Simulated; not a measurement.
## Epitaxial strain in TiZn: moduli and critical thickness

These are results of DFT PBE, scalar-relativistic, plane waves, PAW, not measurements. Run with 420 eV cutoff, 14×14×14 k-mesh, Gaussian smearing of 0.10 eV, no spin polarisation.

Reference structure (relaxed):

```
Ti Zn
1.0
     3.14539    0.00000    0.00000
     0.00000    3.14539    0.00000
     0.00000    0.00000    3.14539
Ti Zn
1 1
Direct
  0.50000 0.50000 0.50000
  0.00000 0.00000 0.00000
```

The a-b plane is strained alike in both directions, as on a substrate, while c and the atoms relax within the symmetry that the strain leaves. Stress is positive in compression; energies are free energies at the smearing used, per atom. In a metal the modulus and the response of c depend on the k mesh and the smearing, and in simple metals such as Al they can be off by tens of per cent.

```
strain (%) c (Å)  σ in plane (GPa)  ΔE (meV/atom)
      -3.0  3.3158              1.58           6.29
      -1.5  3.2199              1.20           1.80
      +0.0  3.1454             -0.02           0.00
      +1.5  3.0788             -1.38           1.99
      +3.0  3.0162             -2.63           7.85
      +4.5  2.9549             -3.68          16.90
```

Question: Get the biaxial modulus twice, from the stresses and from the energies of the innermost pair.

Answer: From stress: M = −Δσ/Δε = (1.20 − (-1.38)) / 0.030 = 86 GPa. Two in-plane directions each store σε/2, so the energy density is Mε²: M = (mean ΔE)/(V ε²) = 1.89 meV / (15.559 Å³ × 0.015²) × 0.16022 GPa Å³/meV = 87 GPa. The two agree.

Question: How well does Mε², with M from the stresses, predict the outermost points?

Answer: 7.5 meV predicted against 6.3 computed at -3.0 %; 16.9 meV predicted against 16.9 computed at +4.5 %. The departures hold terms beyond second order and the noise of the energies.

Question: How does c respond, and up to what thickness can a film with 1 % or 2 % misfit stay coherent on a thick substrate?

Answer: c answers with ε_c = −1.49 ε. In an isotropic solid that ratio is 2ν/(1 − ν), so ν = r/(2 + r) = 0.43. A film of thickness h stores Mε²h per area, 8.6 mJ/m² per nm at 1 %. The Matthews–Blakeslee balance for pure edge misfit dislocations, h = b/(8πf(1 + ν)) × (ln(h/b) + 1), with b taken as the in-plane vector a = 3.15 Å, solved by iteration, gives 2.8 nm at f = 1 % and 0.9 nm at 2 %. This is an isotropic estimate in which the moduli cancel; the real Burgers vector, glide system, anisotropy and slow kinetics can shift it by a factor of a few, mostly upward.

Wall time of the runs with 2 atoms in the input, where recorded: PBE single point, 3.5 s; PBE cell relaxation (5 runs), 85 s to 1.7 min each. They ran on one thread (processor not recorded). The times give a sense of scale, and aren't a controlled comparison. The program was a development build.
